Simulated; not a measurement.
# LuBi3 under changes of volume

One of the cells (30.147 Å³/atom); the others are scaled copies at fixed shape and fractional positions:

```
Bi Lu
1.0
     4.94045    0.00000    0.00000
     0.00000    4.94045    0.00000
     0.00000    0.00000    4.94045
Bi Lu
3 1
Cartesian
  2.4702 0.0000 2.4702
  2.4702 2.4702 0.0000
  0.0000 2.4702 2.4702
  0.0000 0.0000 0.0000
```

The cell comes from a database or a generator and needn't be the stable form of this composition.

```yaml
Program: an electronic-structure code
Functional: PBE
Potentials_or_basis: built-in PAW
Cutoff: "420 eV (not typed: the program's choice for these potentials)"
k_mesh: 6 × 6 × 6
Occupations: fermi-dirac, width 0.05 eV
Spin: no spin polarisation
```

```tsv
volume (Å³/atom)	energy over the lowest point (meV/atom)	pressure (GPa)
28.338	?	?
28.941	7.72	2.3
29.544	1.57	1.0
30.147	0.00	-0.1
30.750	2.52	-1.1
31.352	8.69	-2.0
31.955	18.00	-2.8
```

Question: What does the run at 28.338 Å³/atom give?

Answer: Energy over the lowest point 18.98 meV/atom; pressure 3.7 GPa.

Worked out: A Birch-Murnaghan fit of order 3 (a polynomial in V^(-2/3)) to the other rows has its minimum at 30.06 Å³/atom with B0 = V·E''(V) = 55 GPa and B' = 5.1. It gives 19.11 meV/atom at 28.338 Å³/atom, against the run's 18.98, and -dE/dV = 3.8 GPa, against 3.7.

Energies are extrapolated to zero smearing.

Cost: 7 timed runs behind this (PBE single point; inputs of 4 atoms) needed 2.1 to 3.3 s of wall time each (median 2.5 s), on 2 threads of Intel Xeon Platinum 8581C (Emerald Rapids). Launch command: `dft run input.yaml --threads 2 --pin off --max-ram 5120MiB --backend cpu --events-out ev --progress --plain --runs-dir out`. The hosts were shared, so the times are rough. The program was a development build.
